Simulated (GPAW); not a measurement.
Crystal: Se.

```
Se
1.0
     4.36620    0.00000    0.00000
    -2.18310    3.78124    0.00000
     0.00000    0.00000    4.95360
Se
3
Cartesian
  1.6910 2.9289 0.0000
  -0.4921 0.8523 3.3024
  0.9841 0.0000 1.6512
```

* Program: GPAW 26.7.0
* Task: relaxation of cell and atoms
* Functional: PBEsol
* Potentials or basis: PAW data sets generated in the run's folder for this functional
* Cutoff: 600 eV
* Basis: pw
* k mesh: 6 × 6 × 5
* Occupations: fermi-dirac, width 0.05 eV
* Spin: no spin polarisation

At the start: pressure 0.2 GPa; volume 27.26 Å³/atom.

Problem. How do energy, volume and symmetry change on relaxing?

Solution. Over 14 steps the energy falls by 24.6 meV/atom and the volume is 24.04 Å³/atom (-11.8 %); space group P3_121 (No. 152, to 0.05 Å).

The path:
```tsv
step	energy change (eV)	largest force (eV/Å)	pressure (GPa)	volume (Å³)
1	0.0000	0.3083	0.22	81.78
2	-0.0041	0.2313	-0.11	81.83
3	-0.0118	0.0100	-1.04	81.76
4	-0.0143	0.0422	-1.25	81.50
5	-0.0266	0.1911	-1.78	79.69
6	-0.0458	0.2878	-1.80	75.91
7	-0.0559	0.2673	-0.75	71.91
8	-0.0610	0.2083	-0.57	72.37
9	-0.0671	0.0176	0.55	72.50
10	-0.0679	0.0151	0.43	72.27
11	-0.0695	0.0482	0.25	72.03
12	-0.0721	0.0682	-0.02	71.82
13	-0.0733	0.0457	-0.11	71.93
14	-0.0737	0.0112	-0.05	72.11
```

Final structure:
```
Se
1.0
     4.03148    0.00000    0.00000
    -2.01574    3.49136    0.00000
     0.00000    0.00000    5.12343
Se
3
Direct
  0.75009 0.75009 0.00000
  0.00000 0.24991 0.66667
  0.24991 0.00000 0.33333
```

Caveat: the real-space grid changes only in steps as the cell moves.

Cost: the PBEsol cell relaxation behind this (3 atoms in its input) took 9.5 min of wall time on one thread of Arm Neoverse V1. The host was shared with other jobs.
